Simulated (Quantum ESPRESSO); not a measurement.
# SnSe (Fm-3m) in Quantum ESPRESSO: reference runs

Reference runs on SnSe: the cell as given and a disturbed copy.

Everything below comes from runs of Quantum ESPRESSO 7.5. Logs are shortened: lines on timing, memory, paths and dates and some standing lists are left out, and cuts for length are marked.

## Step 1: The crystal as given

It takes space group Fm-3m (No. 225, cubic). The conventional cell has a = 6.020 Å, b = 6.020 Å, c = 6.020 Å, α = 90.00°, β = 90.00°, γ = 90.00°. Sn (site symmetry m-3m) is surrounded by 6 Se at 3.01 Å. Around Se (site symmetry m-3m) lie 6 Sn at 3.01 Å.

Measurements of this composition are mostly on another form, of space group No. 62.

## Step 2: Single point, PBE

pw.in reads:

```
&CONTROL
  calculation = 'scf'
  prefix = 'pwscf'
  outdir = './tmp'
  pseudo_dir = './pseudo'
  tprnfor = .true.
  tstress = .true.
  disk_io = 'nowf'
/
&SYSTEM
  ibrav = 0
  nat = 2
  ntyp = 2
  ecutwfc = 60
  ecutrho = 480
  nbnd = 16
  occupations = 'smearing'
  smearing = 'fd'
  degauss = 0.00367493
/
&ELECTRONS
  conv_thr = 4d-10
  electron_maxstep = 120
  mixing_beta = 0.5
/
ATOMIC_SPECIES
Sn   118.7100 Sn_pbe_v1.uspp.F.UPF
Se    78.9710 Se_pbe_v1.uspp.F.UPF
CELL_PARAMETERS angstrom
   0.0000000000    3.0100000000    3.0100000000
   3.0100000000    0.0000000000    3.0100000000
   3.0100000000    3.0100000000    0.0000000000
ATOMIC_POSITIONS crystal
Sn     0.0000000000    0.0000000000    0.0000000000
Se     0.5000000000    0.5000000000    0.5000000000
K_POINTS automatic
8 8 8 0 0 0
```

Potentials or basis: SSSP 1.3 efficiency PBE.

Run with:

```console
> OMP_NUM_THREADS=1 pw.x -in pw.in > pw.out
```

pw.out:

```text
This program is part of the open-source Quantum ESPRESSO suite
     for quantum simulation of materials; please cite
[... 6 lines left out ...]
     using ibrav=0 with symmetry is DISCOURAGED, use correct ibrav instead

     Subspace diagonalization in iterative solution of the eigenvalue problem:
     a serial algorithm will be used

     G-vector sticks info
     --------------------
     sticks:   dense  smooth     PW     G-vecs:    dense   smooth      PW
     Sum        2149    1069    313                65427    23049    3719

     Using Slab Decomposition

     bravais-lattice index     =            0
     lattice parameter (alat)  =       8.0442  a.u.
     unit-cell volume          =     368.0663 (a.u.)^3
     number of atoms/cell      =            2
     number of atomic types    =            2
     number of electrons       =        20.00
     number of Kohn-Sham states=           16
     kinetic-energy cutoff     =      60.0000  Ry
     charge density cutoff     =     480.0000  Ry
     scf convergence threshold =      4.0E-10
     mixing beta               =       0.5000
     number of iterations used =            8  plain     mixing
     Exchange-correlation= SLA  PW   PBE  PBE
                           (   1   4   3   4   0   0   0)

     celldm(1)=   8.044154  celldm(2)=   0.000000  celldm(3)=   0.000000
     celldm(4)=   0.000000  celldm(5)=   0.000000  celldm(6)=   0.000000

     crystal axes: (cart. coord. in units of alat)
               a(1) = (   0.000000   0.707107   0.707107 )
               a(2) = (   0.707107   0.000000   0.707107 )
               a(3) = (   0.707107   0.707107   0.000000 )

     reciprocal axes: (cart. coord. in units 2 pi/alat)
               b(1) = ( -0.707107  0.707107  0.707107 )
               b(2) = (  0.707107 -0.707107  0.707107 )
               b(3) = (  0.707107  0.707107 -0.707107 )

     PseudoPot. # 1 for Sn read from file:
     Sn_pbe_v1.uspp.F.UPF
     Pseudo is Ultrasoft + core correction, Zval = 14.0
     Generated by new atomic code, or converted to UPF format
     Using radial grid of  891 points,  6 beta functions with:
                l(1) =   0
                l(2) =   0
                l(3) =   1
                l(4) =   1
                l(5) =   2
                l(6) =   2
     Q(r) pseudized with  6 coefficients,  rinner =    1.200   1.200   1.200
                                                       1.200   1.200

     PseudoPot. # 2 for Se read from file:
     Se_pbe_v1.uspp.F.UPF
     Pseudo is Ultrasoft + core correction, Zval =  6.0
     Generated by new atomic code, or converted to UPF format
     Using radial grid of  877 points,  6 beta functions with:
                l(1) =   0
                l(2) =   0
                l(3) =   1
                l(4) =   1
                l(5) =   2
                l(6) =   2
     Q(r) pseudized with  8 coefficients,  rinner =    1.300   1.300   1.300
                                                       1.300   1.300

     atomic species   valence    mass     pseudopotential
     Sn               14.00   118.71000     Sn( 1.00)
     Se                6.00    78.97100     Se( 1.00)

     48 Sym. Ops., with inversion, found

   Cartesian axes

     site n.     atom                  positions (alat units)
         1        Sn     tau(   1) = (   0.0000000   0.0000000   0.0000000  )
         2        Se     tau(   2) = (   0.7071068   0.7071068   0.7071068  )

     number of k points=    29  Fermi-Dirac smearing, width (Ry)=  0.0037
                       cart. coord. in units 2pi/alat
        k(    1) = (   0.0000000   0.0000000   0.0000000), wk =   0.0039062
        k(    2) = (   0.0883883   0.0883883  -0.0883883), wk =   0.0312500
        k(    3) = (   0.1767767   0.1767767  -0.1767767), wk =   0.0312500
        k(    4) = (   0.2651650   0.2651650  -0.2651650), wk =   0.0312500
        k(    5) = (  -0.3535534  -0.3535534   0.3535534), wk =   0.0156250
        k(    6) = (   0.1767767   0.0000000   0.0000000), wk =   0.0234375
[... 21 lines left out ...]
        k(   28) = (  -0.7071068   0.1767767   0.0000000), wk =   0.0468750
        k(   29) = (  -0.7071068   0.3535534   0.0000000), wk =   0.0234375

     Dense  grid:    65427 G-vectors     FFT dimensions: (  60,  60,  60)

     Smooth grid:    23049 G-vectors     FFT dimensions: (  40,  40,  40)

     Initial potential from superposition of free atoms

     starting charge      18.9999, renormalised to      20.0000
     Starting wfcs are   13 randomized atomic wfcs +    3 random wfcs

     Self-consistent Calculation

     iteration #  1     ecut=    60.00 Ry     beta= 0.50
     Davidson diagonalization with overlap
     ethr =  1.00E-02,  avg # of iterations =  6.9

     total energy              =    -206.73689507 Ry
     estimated scf accuracy    <       0.65290345 Ry

     iteration #  2     ecut=    60.00 Ry     beta= 0.50
     Davidson diagonalization with overlap
     ethr =  3.26E-03,  avg # of iterations =  2.0

     total energy              =    -206.90016187 Ry
     estimated scf accuracy    <       0.04061984 Ry

     iteration #  3     ecut=    60.00 Ry     beta= 0.50
     Davidson diagonalization with overlap
     ethr =  2.03E-04,  avg # of iterations =  3.4
[... 29 lines left out ...]
     total energy              =    -206.90783123 Ry
     estimated scf accuracy    <          8.0E-09 Ry

     iteration #  8     ecut=    60.00 Ry     beta= 0.50
     Davidson diagonalization with overlap
     ethr =  4.02E-11,  avg # of iterations =  5.3

     total energy              =    -206.90783124 Ry
     estimated scf accuracy    <       0.00000001 Ry

     iteration #  9     ecut=    60.00 Ry     beta= 0.50
     Davidson diagonalization with overlap
     ethr =  4.02E-11,  avg # of iterations =  2.0

     End of self-consistent calculation

          k = 0.0000 0.0000 0.0000 (  2891 PWs)   bands (ev):

   -13.5754 -13.5754 -13.5754 -13.5725 -13.5725  -5.8278   2.9717   5.8539
     5.8539   5.8539  12.3598  12.3598  12.3598  13.9136  13.9136  13.9136

          k = 0.0884 0.0884-0.0884 (  2842 PWs)   bands (ev):

   -13.5750 -13.5748 -13.5748 -13.5723 -13.5723  -5.7188   2.3924   5.8733
     5.8733   6.3113  11.4899  11.6302  11.6302  13.9018  14.2845  14.2845

          k = 0.1768 0.1768-0.1768 (  2884 PWs)   bands (ev):

   -13.5771 -13.5771 -13.5741 -13.5682 -13.5682  -5.4252   1.3122   5.9393
     5.9393   7.0577  10.1949  10.4819  10.4819  14.2063  15.2496  15.2496

          k = 0.2652 0.2652-0.2652 (  2890 PWs)   bands (ev):

   -13.5798 -13.5798 -13.5732 -13.5638 -13.5638  -5.0709   0.3761   6.0409
     6.0409   7.6615   9.1649   9.6175   9.6175  15.2262  16.7375  16.7375
[... 113 lines left out ...]
   -13.5883 -13.5738 -13.5698 -13.5678 -13.5607  -4.6913   0.7529   3.5364
     4.4529   7.1845   9.3502  11.8476  12.6853  15.2765  15.4061  18.4827

          k =-0.7071 0.1768 0.0000 (  2894 PWs)   bands (ev):

   -13.5966 -13.5784 -13.5677 -13.5615 -13.5579  -4.6062   1.4918   2.7795
     4.0433   5.6114  11.5678  11.6840  13.6733  13.8010  17.8400  19.1067

          k =-0.7071 0.3536 0.0000 (  2872 PWs)   bands (ev):

   -13.5917 -13.5714 -13.5700 -13.5700 -13.5579  -4.5918   1.1318   3.3395
     3.3395   7.2337   9.5333  12.8158  12.8158  15.2697  15.2697  19.3314

     the Fermi energy is     8.3149 ev

!    total energy              =    -206.90783125 Ry
     estimated scf accuracy    <          2.2E-10 Ry
     smearing contrib. (-TS)   =      -0.00000366 Ry
     internal energy E=F+TS    =    -206.90782759 Ry

     The total energy is F=E-TS. E is the sum of the following terms:
     one-electron contribution =     -64.93678843 Ry
     hartree contribution      =      44.86008412 Ry
     xc contribution           =     -77.23666587 Ry
     ewald contribution        =    -109.59445741 Ry

     convergence has been achieved in   9 iterations

     Forces acting on atoms (cartesian axes, Ry/au):

     atom    1 type  1   force =     0.00000000    0.00000000   -0.00000000
     atom    2 type  2   force =     0.00000000    0.00000000   -0.00000000

     Total force =     0.000000     Total SCF correction =     0.000000

     Computing stress (Cartesian axis) and pressure

          total   stress  (Ry/bohr**3)                   (kbar)     P=        9.16
   0.00006225  -0.00000000   0.00000000            9.16       -0.00        0.00
   0.00000000   0.00006225  -0.00000000            0.00        9.16       -0.00
  -0.00000000  -0.00000000   0.00006225           -0.00       -0.00        9.16

=------------------------------------------------------------------------------=
   JOB DONE.
=------------------------------------------------------------------------------=
```

It took 41 s on 1 thread of Intel Xeon Platinum 8375C at 2.90GHz (Ice Lake), shared host; peak memory 0.3 GiB.

Results:

```yaml
Free_energy: -2815.1245 eV
Pressure: 0.9 GPa
Band_gap_on_the_k_mesh: 0.58 eV, direct
```

Caveat: spin-orbit coupling is left out, which moves the levels of the heavy elements. A k mesh can miss the band edges.

## Step 3: Single point, PBE (atoms moved at random, drawn with an rms of 0.05 Å)

Changes to pw.in since step 2:

```diff
@@ -33,4 +33,4 @@
 ATOMIC_POSITIONS crystal
-Sn     0.0000000000    0.0000000000    0.0000000000
-Se     0.5000000000    0.5000000000    0.5000000000
+Sn    -0.0184030000    0.0023140000    0.0063990000
+Se     0.4963780000    0.5051110000    0.5036250000
 K_POINTS automatic
```

Potentials or basis: SSSP 1.3 efficiency PBE.

Run with:

```console
> OMP_NUM_THREADS=1 pw.x -in pw.in > pw.out
```

pw.out:

```text
This program is part of the open-source Quantum ESPRESSO suite
     for quantum simulation of materials; please cite
         "P. Giannozzi et al., J. Phys.:Condens. Matter 21 395502 (2009);
         "P. Giannozzi et al., J. Phys.:Condens. Matter 29 465901 (2017);
         "P. Giannozzi et al., J. Chem. Phys. 152 154105 (2020);
     in publications or presentations arising from this work. More details at

     Subspace diagonalization in iterative solution of the eigenvalue problem:
     a serial algorithm will be used

     G-vector sticks info
     --------------------
     sticks:   dense  smooth     PW     G-vecs:    dense   smooth      PW
     Sum        2149    1069    313                65427    23049    3719

     Using Slab Decomposition

     bravais-lattice index     =            0
     lattice parameter (alat)  =       8.0442  a.u.
     unit-cell volume          =     368.0663 (a.u.)^3
     number of atoms/cell      =            2
     number of atomic types    =            2
     number of electrons       =        20.00
     number of Kohn-Sham states=           16
     kinetic-energy cutoff     =      60.0000  Ry
     charge density cutoff     =     480.0000  Ry
     scf convergence threshold =      4.0E-10
     mixing beta               =       0.5000
     number of iterations used =            8  plain     mixing
     Exchange-correlation= SLA  PW   PBE  PBE
                           (   1   4   3   4   0   0   0)

     celldm(1)=   8.044154  celldm(2)=   0.000000  celldm(3)=   0.000000
     celldm(4)=   0.000000  celldm(5)=   0.000000  celldm(6)=   0.000000

     crystal axes: (cart. coord. in units of alat)
               a(1) = (   0.000000   0.707107   0.707107 )
               a(2) = (   0.707107   0.000000   0.707107 )
[... 45 lines left out ...]
         2        Se     tau(   2) = (   0.7132841   0.7071089   0.7081597  )

     number of k points=   260  Fermi-Dirac smearing, width (Ry)=  0.0037

     Number of k-points >= 100: set verbosity='high' to print them.

     Dense  grid:    65427 G-vectors     FFT dimensions: (  60,  60,  60)

     Smooth grid:    23049 G-vectors     FFT dimensions: (  40,  40,  40)

     Initial potential from superposition of free atoms

     starting charge      18.9999, renormalised to      20.0000
     Starting wfcs are   13 randomized atomic wfcs +    3 random wfcs

     Self-consistent Calculation

     iteration #  1     ecut=    60.00 Ry     beta= 0.50
     Davidson diagonalization with overlap
     ethr =  1.00E-02,  avg # of iterations =  7.2

     total energy              =    -206.73710971 Ry
     estimated scf accuracy    <       0.65243545 Ry
[... 50 lines left out ...]
     iteration #  9     ecut=    60.00 Ry     beta= 0.50
     Davidson diagonalization with overlap
     ethr =  7.06E-12,  avg # of iterations =  2.1

     End of self-consistent calculation

     Number of k-points >= 100: set verbosity='high' to print the bands.

     the Fermi energy is     8.3143 ev

!    total energy              =    -206.90781267 Ry
     estimated scf accuracy    <          2.3E-11 Ry
     smearing contrib. (-TS)   =      -0.00000332 Ry
     internal energy E=F+TS    =    -206.90780935 Ry

     The total energy is F=E-TS. E is the sum of the following terms:
     one-electron contribution =     -64.96520667 Ry
     hartree contribution      =      44.87546114 Ry
     xc contribution           =     -77.23762052 Ry
     ewald contribution        =    -109.58044329 Ry

     convergence has been achieved in   9 iterations

     Forces acting on atoms (cartesian axes, Ry/au):

     atom    1 type  1   force =     0.00000040    0.00020885    0.00031547
     atom    2 type  2   force =    -0.00000040   -0.00020885   -0.00031547

     Total force =     0.000535     Total SCF correction =     0.000003

     Computing stress (Cartesian axis) and pressure

          total   stress  (Ry/bohr**3)                   (kbar)     P=        9.90
   0.00006465   0.00000000   0.00000000            9.51        0.00        0.00
   0.00000000   0.00006719   0.00000189            0.00        9.88        0.28
   0.00000000   0.00000189   0.00007012            0.00        0.28       10.31

=------------------------------------------------------------------------------=
   JOB DONE.
=------------------------------------------------------------------------------=
```

Wall time 3.1 min (1 thread of Intel Xeon Platinum 8375C at 2.90GHz (Ice Lake), shared host); peak memory 0.46 GiB.

What came out:

* Free energy: -2815.1242 eV
* Pressure: 1.0 GPa
* Largest force: 0.010 eV/Å
* Band gap on the k mesh: 0.57 eV, direct

Forces on the atoms (eV/Å):
```
Sn   0.000  0.005  0.008
Se   0.000 -0.005 -0.008
```

Levels at points of the mesh, in eV from the valence-band top:
```csv
k point,band 7,band 8,band 9,band 10,band 11,band 12,band 13,band 14
"(0.00, 0.00, 0.00)",-5.07,-2.20,-2.19,-2.19,4.28,4.29,4.32,5.87
"(0.00, 0.00, -0.50)",-8.05,-1.96,-1.95,0.00,0.57,1.26,1.27,8.24
"(0.00, -0.50, -0.50)",-6.01,-5.47,-3.64,-3.62,3.00,5.36,5.38,5.97
"(0.50, 0.50, 0.50)",-8.04,-1.96,-1.95,-0.03,0.60,1.25,1.27,8.23
"(-0.50, 0.00, 0.00)",-8.04,-1.96,-1.95,-0.03,0.60,1.25,1.27,8.23
"(0.00, -0.50, 0.00)",-8.05,-1.96,-1.95,0.00,0.57,1.26,1.27,8.24
"(-0.50, 0.00, -0.50)",-6.04,-5.44,-3.64,-3.63,3.01,5.36,5.37,5.97
"(-0.50, -0.50, 0.00)",-6.07,-5.41,-3.64,-3.64,3.02,5.35,5.36,5.98
```

Caveat: spin-orbit coupling is left out, which moves the levels of the heavy elements. A k mesh can miss the band edges.
